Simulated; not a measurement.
The system is YbP.

```
CELL_PARAMETERS angstrom
0.00000 2.77575 2.77575
2.77575 0.00000 2.77575
2.77575 2.77575 0.00000
ATOMIC_POSITIONS crystal
Yb 0.50000 0.50000 0.50000
P 0.00000 0.00000 0.00000
```

Base run:

| Quantity | Value |
| --- | --- |
| Program | unnamed code |
| Functional | BLYP |
| Potentials or basis | built-in PAW |
| Cutoff | 420 eV (not typed: the program's choice for these potentials) |
| k mesh | 8 × 8 × 8 |
| Occupations | fermi-dirac, width 0.05 eV |
| Spin | collinear spin, ferromagnetic start |
| Starting moments | [1.0, 0.0] μB |

Its results: band gap on the k mesh none (metal or under the smearing width); pressure 6.9 GPa; net moment 0.00 μB per cell.

The run is repeated on the same cell with these changes: functional from BLYP to RPBE. What comes out?

Band gap on the k mesh none (metal or under the smearing width); pressure 5.0 GPa; net moment 0.01 μB per cell.

Caveats: spin-orbit coupling is left out, which moves the levels of the heavy elements; without U or exact exchange the f levels are misplaced, which can close gaps and shift moments and volumes; the PAW data sets come from PBE, with cores solved anew for the run's functional, which leaves a small shift of forces and pressure; the starting moments weren't kept.

Wall times with 2 atoms in the input: BLYP band structure, 6.2 s; RPBE band structure, 7.4 s. They ran on 2 threads of Arm Neoverse V1. Launch command: `dft run input.yaml --threads 2 --pin off --max-ram 5632MiB --backend cpu --events-out ev --progress --plain --runs-dir out`. The times give a sense of scale, and aren't a controlled comparison. The hosts were shared, and the program was a development build.
